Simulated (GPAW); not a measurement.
The system is SnO2 (Cassiterite).

```xyz
6
Lattice="4.7380 0.0000 0.0000 0.0000 4.7380 0.0000 0.0000 0.0000 3.1865" Properties=species:S:1:pos:R:3 pbc="T T T"
Sn    2.3690    2.3690    1.5933
Sn    0.0000    0.0000    0.0000
O     3.8240    0.9140    1.5933
O     3.2830    3.2830    0.0000
O     0.9140    3.8240    1.5933
O     1.4550    1.4550    0.0000
```

| Property | Result |
| --- | --- |
| Program | GPAW 26.7.0 |
| Task | relaxation of cell and atoms |
| Functional | RPBE |
| Potentials or basis | the program's PAW data sets (release 1.2.1) made for this functional |
| Cutoff | 800 eV |
| Basis | pw |
| k mesh | 4 × 4 × 5 |
| Occupations | fermi-dirac, width 0.05 eV |
| Spin | no spin polarisation |

At the start: pressure 14.2 GPa; volume 11.92 Å³/atom.

Where does the relaxation end?

Over 12 steps the energy falls by 36.8 meV/atom and the volume is 12.80 Å³/atom (+7.3 %); space group P4_2/mnm (No. 136, to 0.05 Å).

Step by step:
| step | energy change (eV) | largest force (eV/Å) | pressure (GPa) | volume (Å³) |
| --- | --- | --- | --- | --- |
| 1 | 0.0000 | 0.2958 | 14.23 | 71.53 |
| 2 | -0.0496 | 0.1596 | 12.28 | 72.08 |
| 3 | -0.1922 | 0.3237 | 2.80 | 75.26 |
| 4 | -0.2045 | 0.2977 | 1.12 | 75.97 |
| 5 | -0.2148 | 0.1587 | -0.25 | 76.66 |
| 6 | -0.2177 | 0.0382 | -0.32 | 76.77 |
| 7 | -0.2182 | 0.0141 | -0.07 | 76.70 |
| 8 | -0.2184 | 0.0286 | 0.09 | 76.65 |
| 9 | -0.2190 | 0.0447 | 0.34 | 76.57 |
| 10 | -0.2197 | 0.0448 | 0.46 | 76.57 |
| 11 | -0.2205 | 0.0241 | 0.31 | 76.67 |
| 12 | -0.2207 | 0.0052 | 0.08 | 76.77 |

Final structure:
```
CELL_PARAMETERS angstrom
4.86463 0.00000 0.00000
0.00000 4.86463 0.00000
0.00000 0.00000 3.24413
ATOMIC_POSITIONS crystal
Sn 0.50000 0.50000 0.50000
Sn 0.00000 0.00000 0.00000
O 0.80687 0.19313 0.50000
O 0.69313 0.69313 0.00000
O 0.19313 0.80687 0.50000
O 0.30687 0.30687 0.00000
```

Caveat: the k mesh is coarse; the real-space grid changes only in steps as the cell moves.

The RPBE cell relaxation behind this (6 atoms in its input) took 11 min on one thread of Intel Xeon Platinum 8259CL (Skylake/Cascade Lake). The host was shared, so the time is rough.
